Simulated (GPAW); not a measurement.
Runs of GPAW 26.7.0 on BP. It takes space group F-43m (No. 216, cubic). Conventional cell: a = 4.538 Å, b = 4.538 Å, c = 4.538 Å, α = 90.00°, β = 90.00°, γ = 90.00°. P (site symmetry -43m) has 4 B at 1.97 Å as nearest neighbours. B (site symmetry -43m) is surrounded by 4 P at 1.97 Å. 

```csv
level,gap on the mesh (eV),pressure (GPa),relaxed volume (Å³/atom)
PBEsol+D3,1.11,0.1,11.43
PBEsol+D3(BJ),1.09,0.1,11.31
PBEsol,1.12,0.0,(b)
PBEsol+D4,1.10,0.1,(c)
PBEsol+D3(BJ)+ATM,1.10,0.1,(a)
```

Alike in all rows: task relaxation of cell and atoms; potentials or basis PAW data sets generated in the run's folder for this functional, pw; no spin polarisation; cell relaxed; k mesh 10 × 10 × 10; cutoff (eV) 800; smearing fermi-dirac 0.05 eV.

Question: Estimate the missing entries.

Answer: (a) 11.35; (b) 11.56; (c) 11.37.

Caveats: the real-space grid changes only in steps as the cell moves.

A k mesh can miss the band edges.

Timing: 5 timed runs behind this (inputs of 2 atoms) needed 57 s to 2.1 min of wall time each (median 61 s), on one thread of Arm Neoverse N1. For example: PBEsol cell relaxation, 57 s; PBEsol+D4 cell relaxation, 2.1 min. Each time covers all that its run computed. The hosts were shared with other jobs.
